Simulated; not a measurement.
**Relaxation of CdAu, step by step**

The computed numbers are results of PBE, scalar-relativistic (no spin polarisation) in a plane-wave PAW code at 420 eV, Γ-centred 6×8×6 mesh, 0.05 eV Gaussian smearing; PAW files: the program's generated set soft_2.

The chain of runs began from a cell as deposited in COD, expanded in volume. The relaxation kept the space group but changed the cell's proportions, one axis by 4 % at equal volume, so the results may not describe the measured structure.

```yaml
crystal:
  lattice:
    - [4.8012318393, 0.0, 0.0]
    - [0.0, 3.1783157144, 0.0]
    - [0.0, 0.0, 4.9019020169]
  atoms:
    - { symbol: Cd, position: [0.25, 0.0, 0.312] }
    - { symbol: Cd, position: [0.75, 0.0, 0.688] }
    - { symbol: Au, position: [0.25, 0.5, 0.812] }
    - { symbol: Au, position: [0.75, 0.5, 0.188] }
basis:
  ecutwfc: 420
  ecutrho_ratio: 4
kpoints:
  mp_grid: { grid: [6, 8, 6] }
hamiltonian:
  xc: pbe
scf:
  occupations: { method: gaussian, width: 0.05 }
output:
  forces: true
  stress: true
  eigenvalues: true
relax:
  f_tol: 0.01
  max_steps: 60
  cell: { stress_tol: 0.04 }
```

Launched as:
```sh
dft run input.yaml --threads 8 --pin off --max-ram 12288MiB --backend cpu --events-out ev --progress --plain --runs-dir out
```

Positions (Å) and forces (eV/Å) at the first step:

```xyz
4
Lattice="4.801 0.000 0.000 0.000 3.178 0.000 0.000 0.000 4.902" Properties=species:S:1:pos:R:3:forces:R:3 pbc="T T T"
Cd    1.200    0.000    1.529    0.000    0.000   -0.211
Cd    3.601    0.000    3.373    0.000    0.000    0.211
Au    1.200    1.589    3.980    0.000    0.000    0.030
Au    3.601    1.589    0.922    0.000    0.000   -0.030
```

**Question.** Where does the relaxation end?

**Answer.** After 9 further evaluations the energy is 15.8 meV/atom lower and the largest force component 0.006 eV/Å; space group Pmma.
```xyz
4
Lattice="4.765 0.000 0.000 0.000 3.361 0.000 0.000 0.000 4.854" Properties=species:S:1:pos:R:3 pbc="T T T"
Cd    1.191    0.000    1.397
Cd    3.574    0.000    3.457
Au    1.191    1.681    3.856
Au    3.574    1.681    0.998
```

The course:

| step | E − E(end) (meV/atom) | largest force component (eV/Å) | P (GPa) | a (Å) | b (Å) | c (Å) | accepted |
| --- | --- | --- | --- | --- | --- | --- | --- |
| 1 | 15.83 | 0.211 | 3.92 | 4.801 | 3.178 | 4.902 | yes |
| 2 | 17.94 | 0.051 | -3.95 | 4.946 | 3.280 | 5.039 | no |
| 3 | 4.64 | 0.041 | -0.17 | 4.864 | 3.227 | 4.960 | yes |
| 4 | 4.09 | 0.025 | -0.13 | 4.861 | 3.236 | 4.948 | yes |
| 5 | 3.31 | 0.008 | -0.05 | 4.849 | 3.258 | 4.924 | yes |
| 6 | 1.08 | 0.029 | -0.09 | 4.817 | 3.312 | 4.878 | yes |
| 7 | 0.35 | 0.010 | -0.04 | 4.771 | 3.369 | 4.838 | yes |
| 8 | 0.28 | 0.012 | -0.02 | 4.760 | 3.367 | 4.851 | yes |
| 9 | 0.25 | 0.006 | 0.00 | 4.765 | 3.361 | 4.854 | yes |
| 10 | 0.00 | 0.006 | -0.01 | 4.765 | 3.361 | 4.854 | yes |

Late in the path the plane-wave basis is renewed for the changed cell, which shifts energy and pressure at the same geometry (Pulay error), so rows before the renewal hold an offset.

Step 2 in full:

```xyz
4
Lattice="4.946 0.000 0.000 0.000 3.280 0.000 0.000 0.000 5.039" Properties=species:S:1:pos:R:3:forces:R:3 pbc="T T T"
Cd    1.236    0.000    1.494    0.000    0.000    0.024
Cd    3.709    0.000    3.545    0.000    0.000   -0.024
Au    1.236    1.640    4.059    0.000    0.000   -0.051
Au    3.709    1.640    0.981    0.000    0.000    0.051
```

Cost: 22 s on 8 threads of Arm Neoverse V2, with other jobs on the host, peak memory 0.61 GiB.

These numbers lack spin–orbit coupling.
